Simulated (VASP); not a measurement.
Here is a VASP 6.6.1 calculation.

INCAR

```
ALGO = Normal
DIPOL = 0.5 0.5 0.500
EDIFF = 1E-7
ENCUT = 520
GGA = PS
IDIPOL = 3
ISIF = 2
ISMEAR = 0
KPAR = 4
LASPH = True
LCHARG = True
LDIPOL = True
LREAL = False
LVACPOTAV = True
LVHAR = True
LWAVE = False
NELM = 100
PREC = Accurate
SIGMA = 0.05
```

KPOINTS

```
k-points
0
Gamma
  6 2 1
```

File POSCAR:

```
GeSe                                    
1.0
    4.3800000000      0.0000000000      0.0000000000
    0.0000000000     10.7900000000      0.0000000000
    0.0000000000      0.0000000000     17.9100000000
  Ge              Se            
     4     4
Direct
     0.9995934759523344    0.1269059371040586    0.4786195732680809
     0.5004065240476656    0.6269059371040585    0.4786195732680809
     0.4995934759523342    0.3730940628959415    0.5213804267319191
     0.0004065240476659    0.8730940628959415    0.5213804267319191
     0.5009880337038505    0.8507613016534866    0.4407374371642215
     0.9990119662961495    0.3507613016534872    0.4407374371642215
     0.0009880337038506    0.6492386983465134    0.5592625628357785
     0.4990119662961494    0.1492386983465130    0.5592625628357785
```

Potentials or basis: VASP PAW PBE potentials, release 64 (Ge_d, Se).

The run is started by

```console
$ cat potpaw_PBE.64/Ge_d/POTCAR potpaw_PBE.64/Se/POTCAR > POTCAR
$ mpirun -np 8 vasp_std > vasp.out
```

(1) Predict the ionisation potential of the upper face.

(2) Estimate the largest force.

Results:

(1) 5.15 eV.

(2) 0.011 eV/Å.

Caveat: the PAW data sets were made with another functional, which shifts forces and pressure a little.

The VASP run behind this took 3.3 min (wall time) on 8 MPI ranks of Intel Xeon Platinum 8488C (Sapphire Rapids). The host was shared, so the time is rough.
